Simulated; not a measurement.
Crystal: HgSe.

```
Hg Se
1.0
     0.00000    2.90461    2.90461
     2.90461    0.00000    2.90461
     2.90461    2.90461    0.00000
Hg Se
1 1
Direct
  0.00000 0.00000 0.00000
  0.50000 0.50000 0.50000
```

Measurements of this composition are mostly on another form, of space group No. 216.

```yaml
Program: an electronic-structure code
Task: relaxation of cell and atoms
Functional: HSE06
Potentials_or_basis: built-in PAW
Cutoff: "420 eV (not typed: the program's choice for these potentials)"
k_mesh: 4 × 4 × 4
Occupations: fermi-dirac, width 0.05 eV
Spin: no spin polarisation
```

At the start: volume 24.51 Å³/atom.

Task: Where does the relaxation end?

Result: It ends after 5 steps and the volume is 23.76 Å³/atom (-3.0 %); space group Fm-3m (No. 225, to 0.05 Å).

The path:
```csv
step,energy change (eV),largest force (eV/Å),volume (Å³)
1,0.0000,0.0000,49.01
2,-0.0058,0.0000,46.56
3,-0.0096,0.0000,47.58
4,-0.0097,0.0000,47.52
5,-0.0090,0.0000,47.52
```

Final structure:
```yaml
crystal:
  lattice:
    - [0.00000, 2.87494, 2.87494]
    - [2.87494, 0.00000, 2.87494]
    - [2.87494, 2.87494, 0.00000]
  atoms:
    - { symbol: Hg, position: [0.00000, 0.00000, 0.00000] }
    - { symbol: Se, position: [0.50000, 0.50000, 0.50000] }
```

Caveat: the k mesh is coarse (spacing up to 0.47 Å⁻¹), so the values aren't converged, least of all with exact exchange; the plane-wave basis is chosen anew once the cell has moved, so the energies of steps on either side of that aren't comparable; the PAW data sets come from PBE, with cores solved anew for the run's functional, which leaves a small shift of forces and pressure.

The HSE06 cell relaxation behind this (2 atoms in its input) took 55 s on one NVIDIA H100 GPU, with 2 threads of AMD EPYC 7R13 (Zen 3). The host was shared with other jobs. The program was a development build.
